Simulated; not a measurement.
**Elastic constants of Be2C (Fm-3m), step by step**

```yaml
crystal:
  lattice:
    - [0.00000, 2.16046, 2.16046]
    - [2.16046, 0.00000, 2.16046]
    - [2.16046, 2.16046, 0.00000]
  atoms:
    - { symbol: Be, position: [0.25000, 0.25000, 0.25000] }
    - { symbol: Be, position: [0.75000, 0.75000, 0.75000] }
    - { symbol: C, position: [0.00000, 0.00000, 0.00000] }
```

Computed, not measured; unless marked otherwise by r²SCAN, all-electron LAPW, scalar-relativistic. k mesh 8×8×8, fixed occupations, basis error target 1 meV/atom. The cell was relaxed by PAW under this functional.

The cell is cubic and carries a residual pressure of 0.12 GPa at this level. Each strain component that symmetry leaves independent is applied at ±0.003, the ions relax wherever a strain frees them, and the stress (tension positive, GPa) is read. Shears are engineering strains, γ = 2ε.

| strain | size | σxx | σyy | σzz | σyz | σxz | σxy |
| --- | --- | --- | --- | --- | --- | --- | --- |
| xx | -0.003 | -1.9451 | -0.1410 | -0.1410 | 0.0000 | 0.0000 | 0.0000 |
| xx | +0.003 | 1.6903 | -0.0971 | -0.0971 | 0.0000 | 0.0000 | 0.0000 |
| yz | -0.003 | -0.1184 | -0.1202 | -0.1202 | -0.6332 | 0.0000 | 0.0000 |
| yz | +0.003 | -0.1184 | -0.1202 | -0.1202 | 0.6332 | 0.0000 | 0.0000 |

A central difference gives one constant, for example C11 ≈ (1.6903 − (-1.9451))/(0.006) = 605.9 GPa; the program then imposes the crystal's symmetry on the whole matrix.

(1) What are the independent elastic constants?

(2) Do they meet the Born conditions?

(3) What moduli does a random aggregate of grains have?

(4) With the density of 2.473 g/cm³, how fast does sound travel, and what Debye temperature follows?

(5) How far do the constants move if PAW replaces LAPW in the same cell?

Results:

(1) C11 = 605.9, C12 = 7.3, C44 = 211.1 GPa.

(2) C11 − C12 = 598.6, C11 + 2C12 = 620.5 and C44 = 211.1 GPa must all be positive, so the crystal is elastically stable; that says nothing yet of its phonons.

(3) B = (C11 + 2C12)/3 = 206.8 GPa. G_V = (C11 − C12 + 3C44)/5 = 246.4 and G_R = 5(C11 − C12)C44/(4C44 + 3(C11 − C12)) = 239.3, so G_H = 242.8 GPa. Then E = 9BG/(3B + G) = 523.6 GPa, ν = (3B − 2G)/(6B + 2G) = 0.078 and B/G = 0.85, on the brittle side of Pugh's 1.75 (a rule of thumb, made for metals; it doesn't predict ductility here).

(4) 

```tsv
direction	slow (m/s)	middle (m/s)	fast (m/s)
[100]	9239	9239	15653
[110]	9239	11001	14469
[111]	10447	10447	14052
```

The mean of v⁻³ over directions and branches gives v_m = 10775 m/s and θ_D = (ħ/k_B) v_m (6π²n)^(1/3) = 1700 K, n being atoms per volume. Young's modulus spans 472 to 606 GPa over directions, and the universal anisotropy index is 0.15.

(5) 

```
constant  LAPW (GPa)  PAW (GPa)  difference
     C11       605.9      605.8        -0.1
     C12         7.3        7.5         0.2
     C44       211.1      210.8        -0.3
```

Keep in mind: the frozen-core PAW files of the compared runs were fitted under PBE, their cores solved anew for this functional.

Of two timed runs behind this (r2SCAN elastic-constant; inputs of 3 atoms), the shorter took 10 s of wall time and the longer 32 s, on 2 threads of Arm Neoverse V1. Launch command: `dft run input.yaml --threads 2 --pin off --max-ram 5120MiB --backend cpu --events-out ev --progress --plain --runs-dir out`. The hosts were shared with other jobs. The program was a development build.
